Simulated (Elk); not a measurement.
**MgS (Niningerite) under changes of volume**

One of the cells (17.609 Å³/atom); the others are scaled copies at fixed shape and fractional positions:

```
S Mg
1.0
     0.00000    2.60165    2.60165
     2.60165    0.00000    2.60165
     2.60165    2.60165    0.00000
S Mg
1 1
Direct
  0.50000 0.50000 0.50000
  0.00000 0.00000 0.00000
```

| Item | Value |
| --- | --- |
| Program | Elk 11.2.3 (patched build) |
| Functional | LDA |
| Potentials or basis | APW+lo converged |
| rgkmax | 10 |
| k mesh | 9 × 9 × 9 |
| Occupations | fermi-dirac, width 0.05 eV |
| Spin | no spin polarisation |

| volume (Å³/atom) | energy over the lowest point (meV/atom) | gap on the mesh (eV) |
| --- | --- | --- |
| 16.553 | 1.63 | 2.82 |
| 16.905 | 0.00 | 2.78 |
| 17.257 | 2.16 | 2.74 |
| 17.609 | 7.72 | 2.69 |
| 17.962 | ? | ? |
| 18.314 | 27.72 | 2.61 |
| 18.666 | 41.57 | 2.57 |

What does the run at 17.962 Å³/atom give?

Energy over the lowest point 16.34 meV/atom; gap on the mesh 2.65 eV.

Worked out: A Birch-Murnaghan fit of order 3 (a polynomial in V^(-2/3)) to the other rows has its minimum at 16.87 Å³/atom with B0 = V·E''(V) = 83 GPa and B' = 4.1. It gives 16.36 meV/atom at 17.962 Å³/atom, against the run's 16.34. A straight line through the other rows of the gap, of slope -2.1 eV per unit of ln V, gives 2.65 eV, against the run's 2.65.

Energies are extrapolated to zero smearing.

Caveats: an odd mesh through Γ misses points on the zone boundary, where band edges often lie.

Timing: 7 timed runs behind this (LDA equation of state; inputs of 2 atoms) took 31 to 36 s of wall time each (median 32 s), on 2 threads of Arm Neoverse V2. Launch command: `OMP_NUM_THREADS=2 elk`. The hosts were shared, so the times are rough.
